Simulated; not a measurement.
GaPO4 (P3_121) from a database structure, relaxed with r2SCAN. Space group P3_121 (No. 152), trigonal; conventional cell a = 4.904 Å, c = 11.082 Å, 12.82 Å³ an atom. Around Ga lie 4 O at 1.82–1.83 Å; around P lie 4 O at 1.53 Å; around O lie 1 P at 1.53 Å and 1 Ga at 1.83 Å; around O lie 1 P at 1.53 Å and 1 Ga at 1.82 Å.

The questions ask for values computed with an electronic-structure code on this geometry. Non-magnetic throughout; all numbers are computed.

Given (6×6×2 mesh): PBE gives an indirect gap of 4.76 eV, from M–K (0.80 of the way from M) to Γ; the least direct gap is 4.85 eV at Γ–A (0.10 of the way from Γ).

(1) What does PBE+SOC give for the gap (6×6×2 mesh)?

(2) Estimate the gap with HSE06 on 6×6×2.

(3) What does PBE0 give for the gap (6×6×2 mesh)?

(4) How strongly does the crystal screen a field with clamped ions (r2SCAN)?

Answers

(1) With PBE+SOC the valence top lies at k = (0.271, 0.354, 0) and the conduction bottom at Γ, 4.76 eV higher; the smallest vertical gap, at Γ–A (0.10 of the way from Γ), is 4.85 eV. The gap differs by 0.00 eV from PBE's.

(2) The HSE06 gap is indirect, 6.68 eV (k = (0.271, 0.354, 0) to Γ), below the direct gap of 6.79 eV at Γ–A (0.10 of the way from Γ). The gap differs by +1.92 eV from PBE's.

(3) The PBE0 gap is indirect, 7.44 eV (k = (0.271, 0.354, 0) to Γ), below the direct gap of 7.55 eV at Γ–A (0.10 of the way from Γ). The gap differs by +2.68 eV from PBE's.

(4) ε∞: 2.58 along x and y, 2.64 along z. Born charges, averaged over directions: Ga +3.00, P +3.66, O -1.68 to -1.65 e. The program notes that the ground state's band table doesn't vouch for all the bands that the response reads.

Only the levels marked +SOC include spin-orbit coupling.

Where an edge lies off the special points, it is a point of the mesh or the k point where a search put PBE's edge or least direct gap, reused for the other functionals, whose own edges may lie a little apart.

Coordinates of k points refer to the reciprocal vectors of the primitive cell of the runs.

The meshes of the hybrids are coarse, so their gaps aren't converged to the digits shown.

Run times: 7 timed runs behind this (inputs of 18 atoms) needed 28 s to 3.7 min of wall time each (median 2.3 min), on one NVIDIA H100 GPU, with 2 threads of AMD EPYC 7R13 (Zen 3). Among them: PBE band structure, 28 s; r2SCAN relaxation, 96 s; PBE relaxation, 2.3 min; HSE06 single point, 3.6 min; PBE0 single point, 3.7 min. The times give a sense of scale, and aren't a controlled comparison. The hosts were shared, so the times are rough. The program was a development build.
